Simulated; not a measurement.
# NaCoO2 (R-3m): which magnetic order lies lowest

Aim: at the geometry relaxed with parallel moments, start NaCoO2 (R-3m) in several magnetic orders and compare their energies.

Computed with an electronic-structure code (DFT PBE, scalar-relativistic, plane waves, PAW, unless a step's input says otherwise).

## (1) The structure to begin with

It takes space group R-3m (No. 166, trigonal). Conventional cell: a = 2.927 Å, b = 2.927 Å, c = 15.595 Å, α = 90.00°, β = 90.00°, γ = 120.00°. Around Na (site symmetry -3m) lie 6 O at 2.34 Å. Co (site symmetry -3m) is surrounded by 6 O at 1.95 Å. O (site symmetry 3m) has 3 Co at 1.95 Å and 3 Na at 2.34 Å as nearest neighbours.

Structure file:

```
Na Co O
1.0
     1.46353    0.84497    5.19830
    -1.46353    0.84497    5.19830
     0.00000   -1.68994    5.19830
Na Co O
1 1 2
Direct
  0.00000 0.00000 0.00000
  0.50000 0.50000 0.50000
  0.22933 0.22933 0.22933
  0.77067 0.77067 0.77067
```

An earlier run at PBE left this cell at 9.643 Å³/atom and 0.03 GPa (14×14×14 mesh).

## (2) Antiferromagnetic, propagation vector (0, 0, 3/2)

The input, input.yaml:

```yaml
crystal:
  lattice:
    - [1.4635330154, -0.8449711804, 10.3966021972]
    - [0.0, 1.6899423607, 10.3966021972]
    - [-1.4635330154, -0.8449711804, 10.3966021972]
  atoms:
    - { symbol: Na, position: [0.0, 0.0, 0.0] }
    - { symbol: Co, position: [0.25, 0.25, 0.25], spin: 4.0 }
    - { symbol: O, position: [0.1146647308, 0.1146647308, 0.1146647308] }
    - { symbol: O, position: [0.3853352692, 0.3853352692, 0.3853352692] }
    - { symbol: Na, position: [0.5, 0.5, 0.5] }
    - { symbol: Co, position: [0.75, 0.75, 0.75], spin: -4.0 }
    - { symbol: O, position: [0.6146647308, 0.6146647308, 0.6146647308] }
    - { symbol: O, position: [0.8853352692, 0.8853352692, 0.8853352692] }
basis:
  ecutwfc: 420
  ecutrho_ratio: 4
kpoints:
  mp_grid: { grid: [10, 10, 10] }
hamiltonian:
  xc: pbe
scf:
  occupations: { method: gaussian, width: 0.05 }
  lower_state_search: "off"
output:
  forces: true
  stress: true
  eigenvalues: true
  populations: true
magnetization:
  spin_polarized: true
```

Launch:

```
$ dft run input.yaml --threads 4 --pin off --max-ram 10240MiB --backend cpu --events-out ev --progress --plain --runs-dir out
```

Standard output (excerpt; [...] marks lines left out):

```text
Warning: RAYON_NUM_THREADS=4 ignored (pool sized by the plan → 4); use --threads N
[...]
Pseudopotentials: kind: paw
Pseudopotential: Na, paw, valence charge 9, recommended cutoff 420 eV (normal), Na.paw
Pseudopotential: Co, paw, valence charge 17, recommended cutoff 420 eV (normal), Co.paw
Pseudopotential: O, paw, valence charge 6, recommended cutoff 420 eV (normal), O.paw
Functional definition: PBE
[...]
Crystal: 8 atoms, lattice volume = 77.141 Å³
Basis set: ecut = 420 eV, 1481 PW (Γ), FFT grids on a1−a3, a2−a3, a3, exchange–correlation on 40×40×144 points (8 copies of the dense FFT grid, shifted against one another)
Bands: 51, of which v1, the nominal top of the filled ones, is band 38 counted from 1 (37 counted from 0)
Symmetry: 12 space group operations
Space group: R-3m (ITA 166), of the structure as read, at distance tolerance 4.3e-5 Å
Magnetic group: BNS 166.102 (UNI 1332), of the structure as read, at distance tolerance 4.3e-5 Å
k-points: 116 of 1000
[...]
Starting moments: Σ|m| = 8 μB on 2 of 8 sites
Starting magnetic order: antiferromagnet; a translation exchanges its spin sublattices: spin-degenerate at every k-point
[...]
SCF iter   1: F=—  HF=-15495.964138 eV  |F-HF|=—  |Δ(HF+E_count)|=         —  Δρ=2.22e-1 (↑2.22e-1 ↓2.22e-1)  dr2=3.74e1  dr2_m=2.34e1  M=0.000 μB ∫|m|=2.750 μB  β_m=0.30  ethr=3.10e-3  ⟨swp⟩=5.7  Hψ=20397  notcnv=0  defer=101
[...]
spin=Collinear: Kerker preconditioning applied to the charge; magnetization (m = ρ↑ − ρ↓) channel mixes plain (no charge-response kernel on spin).
[...]
WARN: the starting moments were not kept: the SCF closed with an absolute magnetisation of 7.6e-6 μB, where they sum to 8 μB in size (2 sites). That is at most 0.1 of that sum. Measured as dr2_m measures the in/out step, that magnetisation stands 2.9e-11 eV from none, at or under the [...]
SCF converged after 26 iterations
Magnetization: 0.0000 μB (38.0000 up, 38.0000 down)
Absolute magnetization: 0.0000 μB (∫|ρ↑−ρ↓|, with the PAW one-centre terms)
Spin contamination: 0.0000 ħ² per cell (⟨S²⟩ above its minimum at these occupations)
[...]
Free energy (F): -15495.443656 eV
[...]
E sigma→0 (E₀):  -15495.443656 eV
Fermi energy:    10.977416 eV
[...]
--- Forces (eV/Å), atoms counted from 1 ---
  atom   1  Na    -0.00000000     0.00000000    -0.00000000
  atom   2  Co     0.00000000     0.00000000     0.00000000
  atom   3  O     -0.00000000     0.00000000    -0.00113049
  atom   4  O      0.00000000    -0.00000000     0.00113049
  atom   5  Na     0.00000000    -0.00000000     0.00000000
  atom   6  Co     0.00000000     0.00000000    -0.00000000
  atom   7  O     -0.00000000     0.00000000    -0.00113049
  atom   8  O      0.00000000    -0.00000000     0.00113049
[...]
--- Stress (GPa, compression-positive) ---
        0.029144       0.000000       0.000000
        0.000000       0.029144      -0.000000
        0.000000      -0.000000       0.030293
  P = ⅓ Tr σ = 0.0295 GPa (0.295 kbar)
--- Band table (eV; the first three rows and the last of 232) ---
[...]
--- Löwdin populations: 8 sites ---
  site symbol       q [e]    m [muB]
     0     Na      8.2572     0.0000
     1     Co     15.9518     0.0000
     2      O      6.8244     0.0000
     3      O      6.8244     0.0000
     4     Na      8.2572     0.0000
     5     Co     15.9518    -0.0000
     6      O      6.8244    -0.0000
     7      O      6.8244    -0.0000
  spilling = 0.003742 (of n_electrons = 76.000000)
```

Wall time 21 s (4 threads of Arm Neoverse V1, shared host); peak memory 0.79 GiB.

Result: volume 9.643 Å³/atom, pressure 0.03 GPa, mesh gap 0.94 eV, no moment left.

In this order, neighbours among magnetic atoms: 6 of 6 parallel, 6 of 12 parallel (shell by shell, nearest first).

## (3) Antiferromagnetic, propagation vector (0, -1/2, 1/2)

The input, input.yaml:

```yaml
crystal:
  lattice:
    - [1.4635330154, 0.8449711804, 5.1983010986]
    - [-1.4635330154, 0.8449711804, 5.1983010986]
    - [0.0, -5.0698270823, 0.0]
  atoms:
    - { symbol: Na, position: [0.0, 0.0, 0.0] }
    - { symbol: Co, position: [0.75, 0.75, 0.25], spin: 4.0 }
    - { symbol: O, position: [0.3439941925, 0.3439941925, 0.1146647308] }
    - { symbol: O, position: [1.1560058075, 1.1560058075, 0.3853352692] }
    - { symbol: Na, position: [0.5, 0.5, 0.5] }
    - { symbol: Co, position: [1.25, 1.25, 0.75], spin: -4.0 }
    - { symbol: O, position: [0.8439941925, 0.8439941925, 0.6146647308] }
    - { symbol: O, position: [1.6560058075, 1.6560058075, 0.8853352692] }
basis:
  ecutwfc: 420
  ecutrho_ratio: 4
kpoints:
  mp_grid: { grid: [8, 8, 6] }
hamiltonian:
  xc: pbe
scf:
  occupations: { method: gaussian, width: 0.05 }
  lower_state_search: "off"
output:
  forces: true
  stress: true
  eigenvalues: true
  populations: true
magnetization:
  spin_polarized: true
```

Launch:

```
$ dft run input.yaml --threads 4 --pin off --max-ram 10240MiB --backend cpu --events-out ev --progress --plain --runs-dir out
```

Standard output (excerpt; [...] marks lines left out):

```text
Warning: RAYON_NUM_THREADS=4 ignored (pool sized by the plan → 4); use --threads N
[...]
Pseudopotentials: kind: paw
Pseudopotential: Na, paw, valence charge 9, recommended cutoff 420 eV (normal), Na.paw
Pseudopotential: Co, paw, valence charge 17, recommended cutoff 420 eV (normal), Co.paw
Pseudopotential: O, paw, valence charge 6, recommended cutoff 420 eV (normal), O.paw
Functional definition: PBE
[...]
Crystal: 8 atoms, lattice volume = 77.141 Å³
Basis set: ecut = 420 eV, 1505 PW (Γ), exchange–correlation on 80×80×72 points (8 copies of the dense FFT grid, shifted against one another)
Bands: 51, of which v1, the nominal top of the filled ones, is band 38 counted from 1 (37 counted from 0)
Symmetry: 4 space group operations
Space group: C2/m (ITA 12), of the structure as read, at distance tolerance 4.3e-5 Å
Magnetic group: BNS 12.63 (UNI 70), of the structure as read, at distance tolerance 4.3e-5 Å
k-points: 114 of 384
[...]
Starting moments: Σ|m| = 8 μB on 2 of 8 sites
[...]
WARN: the starting moments were not kept: the SCF closed with an absolute magnetisation of 3.3e-5 μB, where they sum to 8 μB in size (2 sites). That is at most 0.1 of that sum. Measured as dr2_m measures the in/out step, that magnetisation stands 4.4e-10 eV from none, at or under the [...]
Fermi energy:    10.974946 eV
[...]
--- Forces (eV/Å), atoms counted from 1 ---
  atom   1  Na     0.00000000     0.00000000    -0.00000000
  atom   2  Co     0.00000000     0.00000000     0.00000000
  atom   3  O      0.00000000     0.00000832    -0.00113696
  atom   4  O      0.00000000    -0.00000832     0.00113696
  atom   5  Na     0.00000000    -0.00000000     0.00000000
  atom   6  Co     0.00000000     0.00000000     0.00000000
  atom   7  O      0.00000000     0.00000832    -0.00113696
  atom   8  O      0.00000000    -0.00000832     0.00113696
[...]
--- Stress (GPa, compression-positive) ---
        0.028004       0.000000       0.000000
        0.000000       0.027228       0.000192
        0.000000       0.000192       0.030272
  P = ⅓ Tr σ = 0.0285 GPa (0.285 kbar)
--- Band table (eV; the first three rows and the last of 228) ---
[...]
--- Löwdin populations: 8 sites ---
  site symbol       q [e]    m [muB]
     0     Na      8.2572     0.0000
     1     Co     15.9518    -0.0000
     2      O      6.8244     0.0000
     3      O      6.8244     0.0000
     4     Na      8.2572     0.0000
     5     Co     15.9518     0.0000
     6      O      6.8244    -0.0000
     7      O      6.8244    -0.0000
  spilling = 0.003742 (of n_electrons = 76.000000)
```

It took 22 s on 4 threads of Arm Neoverse V1, shared host; peak memory 0.82 GiB.

This gives: volume 9.643 Å³/atom, pressure 0.03 GPa, gap on the mesh 0.92 eV, no moment left.

In this order, neighbours among magnetic atoms: 2 of 6 parallel, 6 of 12 parallel (shell by shell, nearest first).

## (4) Antiferromagnetic, propagation vector (-1/2, 0, 1)

The input, input.yaml:

```yaml
crystal:
  lattice:
    - [-4.3905990461, -2.5349135412, 0.0]
    - [1.4635330154, -2.5349135412, 0.0]
    - [1.4635330154, 0.8449711804, 5.1983010986]
  atoms:
    - { symbol: Na, position: [0.0, 0.0, 0.0] }
    - { symbol: Co, position: [0.5, 0.0, 1.5], spin: 4.0 }
    - { symbol: O, position: [0.2293294617, 0.0, 0.687988385] }
    - { symbol: O, position: [0.7706705383, 0.0, 2.312011615] }
    - { symbol: Na, position: [0.5, 0.5, 0.0] }
    - { symbol: Co, position: [1.0, 0.5, 1.5], spin: -4.0 }
    - { symbol: O, position: [0.7293294617, 0.5, 0.687988385] }
    - { symbol: O, position: [1.2706705383, 0.5, 2.312011615] }
basis:
  ecutwfc: 420
  ecutrho_ratio: 4
kpoints:
  mp_grid: { grid: [6, 8, 6] }
hamiltonian:
  xc: pbe
scf:
  occupations: { method: gaussian, width: 0.05 }
  lower_state_search: "off"
output:
  forces: true
  stress: true
  eigenvalues: true
  populations: true
magnetization:
  spin_polarized: true
```

Launch:

```
$ dft run input.yaml --threads 4 --pin off --max-ram 10240MiB --backend cpu --events-out ev --progress --plain --runs-dir out
```

Standard output (excerpt; [...] marks lines left out):

```text
Warning: RAYON_NUM_THREADS=4 ignored (pool sized by the plan → 4); use --threads N
[...]
Pseudopotentials: kind: paw
Pseudopotential: Na, paw, valence charge 9, recommended cutoff 420 eV (normal), Na.paw
Pseudopotential: Co, paw, valence charge 17, recommended cutoff 420 eV (normal), Co.paw
Pseudopotential: O, paw, valence charge 6, recommended cutoff 420 eV (normal), O.paw
Functional definition: PBE
[...]
Crystal: 8 atoms, lattice volume = 77.141 Å³
Basis set: ecut = 420 eV, 1495 PW (Γ), exchange–correlation on 72×40×80 points (8 copies of the dense FFT grid, shifted against one another)
Bands: 51, of which v1, the nominal top of the filled ones, is band 38 counted from 1 (37 counted from 0)
Symmetry: 4 space group operations
Space group: P2/m (ITA 10), of the structure as read, at distance tolerance 4.3e-5 Å
Magnetic group: BNS 10.49 (UNI 56), of the structure as read, at distance tolerance 4.3e-5 Å
k-points: 100 of 288
[...]
Starting moments: Σ|m| = 8 μB on 2 of 8 sites
[...]
WARN: the starting moments were not kept: the SCF closed with an absolute magnetisation of 1.4e-5 μB, where they sum to 8 μB in size (2 sites). That is at most 0.1 of that sum. Measured as dr2_m measures the in/out step, that magnetisation stands 8.1e-11 eV from none, at or under the [...]
Fermi energy:    10.974540 eV
[...]
--- Forces (eV/Å), atoms counted from 1 ---
  atom   1  Na     0.00000000    -0.00000000     0.00000000
  atom   2  Co    -0.00000000    -0.00000000     0.00000000
  atom   3  O     -0.00002818    -0.00001627    -0.00116876
  atom   4  O      0.00002818     0.00001627     0.00116876
  atom   5  Na     0.00000000     0.00000000     0.00000000
  atom   6  Co    -0.00000000     0.00000000     0.00000000
  atom   7  O     -0.00002818    -0.00001627    -0.00116876
  atom   8  O      0.00002818     0.00001627     0.00116876
[...]
--- Stress (GPa, compression-positive) ---
        0.027415      -0.000631      -0.000480
       -0.000631       0.028143      -0.000277
       -0.000480      -0.000277       0.030177
  P = ⅓ Tr σ = 0.0286 GPa (0.286 kbar)
--- Band table (eV; the first three rows and the last of 200) ---
[...]
--- Löwdin populations: 8 sites ---
  site symbol       q [e]    m [muB]
     0     Na      8.2572     0.0000
     1     Co     15.9518     0.0000
     2      O      6.8244     0.0000
     3      O      6.8244     0.0000
     4     Na      8.2572    -0.0000
     5     Co     15.9518    -0.0000
     6      O      6.8244    -0.0000
     7      O      6.8244    -0.0000
  spilling = 0.003742 (of n_electrons = 76.000000)
```

Run time: 21 s. Hardware: 4 threads of Arm Neoverse V1, shared host; peak memory 0.74 GiB.

This gives: volume 9.643 Å³/atom, pressure 0.03 GPa, mesh gap 0.92 eV, no moment left.

In this order, neighbours among magnetic atoms: 2 of 6 parallel, 4 of 12 parallel (shell by shell, nearest first).

## (5) No spin polarisation

The input, input.yaml:

```yaml
crystal:
  lattice:
    - [1.4635330154, 0.8449711804, 5.1983010986]
    - [-1.4635330154, 0.8449711804, 5.1983010986]
    - [0.0, -1.6899423608, 5.1983010986]
  atoms:
    - { symbol: Na, position: [0.0, 0.0, 0.0] }
    - { symbol: Co, position: [0.5, 0.5, 0.5] }
    - { symbol: O, position: [0.2293294617, 0.2293294617, 0.2293294617] }
    - { symbol: O, position: [0.7706705383, 0.7706705383, 0.7706705383] }
basis:
  ecutwfc: 420
  ecutrho_ratio: 4
kpoints:
  mp_grid: { grid: [14, 14, 14] }
hamiltonian:
  xc: pbe
scf:
  occupations: { method: gaussian, width: 0.05 }
output:
  forces: true
  stress: true
  eigenvalues: true
```

Launch:

```
$ dft run input.yaml --threads 4 --pin off --max-ram 10240MiB --backend cpu --events-out ev --progress --plain --runs-dir out
```

Standard output (excerpt; [...] marks lines left out):

```text
Warning: RAYON_NUM_THREADS=4 ignored (pool sized by the plan → 4); use --threads N
[...]
Pseudopotentials: kind: paw
Pseudopotential: Na, paw, valence charge 9, recommended cutoff 420 eV (normal), Na.paw
Pseudopotential: Co, paw, valence charge 17, recommended cutoff 420 eV (normal), Co.paw
Pseudopotential: O, paw, valence charge 6, recommended cutoff 420 eV (normal), O.paw
Functional definition: PBE
[...]
Crystal: 4 atoms, lattice volume = 38.571 Å³
Basis set: ecut = 420 eV, 743 PW (Γ), FFT grids on a1−a3, a2−a3, a3, exchange–correlation on 40×40×80 points (8 copies of the dense FFT grid, shifted against one another)
Bands: 23, of which v1, the nominal top of the filled ones, is band 19 counted from 1 (18 counted from 0)
Symmetry: 12 space group operations
Space group: R-3m (ITA 166), of the structure as read, at distance tolerance 3.4e-5 Å
k-points: 288 of 2744
[...]
SCF iter   1: F=—  HF=-7747.720185 eV  |F-HF|=—  |Δ(HF+E_count)|=         —  Δρ=2.10e-3  dr2=1.08e-3  ethr=1.77e-3  ⟨swp⟩=5.7  Hψ=25348  notcnv=0
[...]
SCF iter   6: F=-7747.721866 eV  HF=-7747.721866 eV  |F-HF|=3.05e-8  |Δ(HF+E_count)|=   4.37e-7  Δρ=1.25e-5  dr2=1.85e-8  ethr=2.63e-10  ⟨swp⟩=3.1  Hψ=27293  notcnv=0
[...]
SCF converged after 6 iterations
Free energy (F): -7747.721866 eV
[...]
E sigma→0 (E₀):  -7747.721866 eV
Fermi energy:    10.970754 eV
[...]
--- Forces (eV/Å), atoms counted from 1 ---
  atom   1  Na     0.00000000     0.00000000     0.00000000
  atom   2  Co    -0.00000000     0.00000000     0.00000000
  atom   3  O      0.00000000     0.00000000    -0.00113048
  atom   4  O      0.00000000    -0.00000000     0.00113048
[...]
--- Stress (GPa, compression-positive) ---
        0.026679       0.000000       0.000000
        0.000000       0.026679       0.000000
        0.000000       0.000000       0.030789
  P = ⅓ Tr σ = 0.0280 GPa (0.280 kbar)
--- Band table (eV; the first three rows and the last of 288) ---
[... band rows left out ...]
[...]
```

It took 3.9 s on 4 threads of Arm Neoverse V1, shared host; peak memory 0.49 GiB.

Read off: volume 9.643 Å³/atom, pressure 0.03 GPa, mesh gap 0.91 eV.

## (6) The orders side by side

Orders of one name are numbered as they were run above.

| order | above the lowest (meV/atom) | largest moment (μB) | pressure (GPa) | gap on the mesh (eV) | order kept |
| --- | --- | --- | --- | --- | --- |
| ferromagnetic | 0.0 | 0.00 | 0.0 | 0.91 | no |
| antiferromagnetic, propagation vector (0, 0, 3/2) | 0.0 | 0.00 | 0.0 | 0.94 | no |
| antiferromagnetic, propagation vector (0, -1/2, 1/2) | 0.0 | 0.00 | 0.0 | 0.92 | no |
| antiferromagnetic, propagation vector (-1/2, 0, 1) | 0.0 | 0.00 | 0.0 | 0.92 | no |
| no spin polarisation | 0.0 | 0.00 | 0.0 | 0.91 | yes |

The first row is the run of the earlier session that started with parallel moments (-1936.9305 eV/atom).

The work goes on in this order: no spin polarisation, the lowest of those that kept their pattern.

## (7) Seeking zero pressure in the chosen order

input.yaml, as its differences from that of step 5:

```diff
@@ -14,3 +14,3 @@
 kpoints:
-  mp_grid: { grid: [14, 14, 14] }
+  mp_grid: { grid: [10, 10, 10] }
 hamiltonian:
@@ -23 +23,5 @@
   eigenvalues: true
+relax:
+  f_tol: 0.01
+  max_steps: 30
+  cell: { stress_tol: 0.05 }
```

Launch:

```
$ dft run input.yaml --threads 4 --pin off --max-ram 10240MiB --backend cpu --events-out ev --progress --plain --runs-dir out
```

Standard output (excerpt; [...] marks lines left out):

```text
Warning: RAYON_NUM_THREADS=4 ignored (pool sized by the plan → 4); use --threads N
[...]
Pseudopotentials: kind: paw
Pseudopotential: Na, paw, valence charge 9, recommended cutoff 420 eV (normal), Na.paw
Pseudopotential: Co, paw, valence charge 17, recommended cutoff 420 eV (normal), Co.paw
Pseudopotential: O, paw, valence charge 6, recommended cutoff 420 eV (normal), O.paw
Functional definition: PBE
[...]
Crystal: 4 atoms, lattice volume = 38.571 Å³
Basis set: ecut = 420 eV, 743 PW (Γ), FFT grids on a1−a3, a2−a3, a3, exchange–correlation on 40×40×80 points (8 copies of the dense FFT grid, shifted against one another)
Bands: 23, of which v1, the nominal top of the filled ones, is band 19 counted from 1 (18 counted from 0)
Symmetry: 12 space group operations
Space group: R-3m (ITA 166), of the structure as read, at distance tolerance 3.4e-5 Å
k-points: 116 of 1000
[...]
  atom   4  O      0.00000000    -0.00000000     0.00113732
[...]
--- Stress (GPa, compression-positive) ---
        0.028706       0.000000       0.000000
        0.000000       0.028706       0.000000
        0.000000       0.000000       0.030031
  P = ⅓ Tr σ = 0.0291 GPa (0.291 kbar)
--- Band table (eV; the first three rows and the last of 116) ---
[... band rows left out ...]
[...]
--- Relaxed structure (1 steps of the walk, 1 accepted, 1 SCFs on fresh bases) ---
  F+E_penalty+E_count = -7747.72184466 eV   max|allowed force component| = 1.137e-3 eV/Å   (the final SCF, on the basis selected at the relaxed cell)
  cell:  # Å, volume = 38.5707 Å³
    - [1.463533015392124, 0.8449711804045472, 5.1983010986]
    - [-1.463533015392124, 0.8449711804045472, 5.1983010986]
    - [0.0, -1.6899423608090944, 5.1983010986]
  atoms:
    - { symbol: Na, position: [0.0, 0.0, 0.0] }
    - { symbol: Co, position: [0.5, 0.5, 0.5] }
    - { symbol: O, position: [0.2293294617, 0.2293294617, 0.2293294617] }
    - { symbol: O, position: [0.7706705382999999, 0.7706705382999999, 0.7706705382999999] }
```

Run time: 3.8 s. Hardware: 4 threads of Arm Neoverse V1, shared host; peak memory 0.41 GiB.

How the relaxation went:

| step | energy from step 1 (meV/atom) | largest force component (eV/Å) | pressure (GPa) | volume (Å³/atom) |
| --- | --- | --- | --- | --- |
| 1 | 0.0 | 0.001 | 0.03 | 9.643 |
| 2 | 0.0 | 0.001 | 0.03 | 9.643 |

Step 1 is the start. Step 2 repeats the geometry before it on a plane-wave basis chosen anew for the final cell, which leaves the energy as it was. The run keeps the 12 symmetry operations that it found, so it can't reach a distortion that breaks them.

This gives: volume 9.643 Å³/atom, pressure 0.03 GPa, mesh gap 0.94 eV.

## (8) Results

| quantity | value |
| --- | --- |
| orders tried | 5 |
| lowest | no spin polarisation |
| largest moment there | 0.00 μB |
| volume in the chosen order | 9.64 Å³/atom at 0.03 GPa |

In words: Of the orders that kept their pattern, the lowest is: no spin polarisation. Where the order wasn't kept, moments died or turned during the run, so that row belongs to another state than the one started. Only these orders were tried, at zero temperature; the one found in experiment may not be among them. A run loses the moments it was seeded with; other starts can end magnetic.
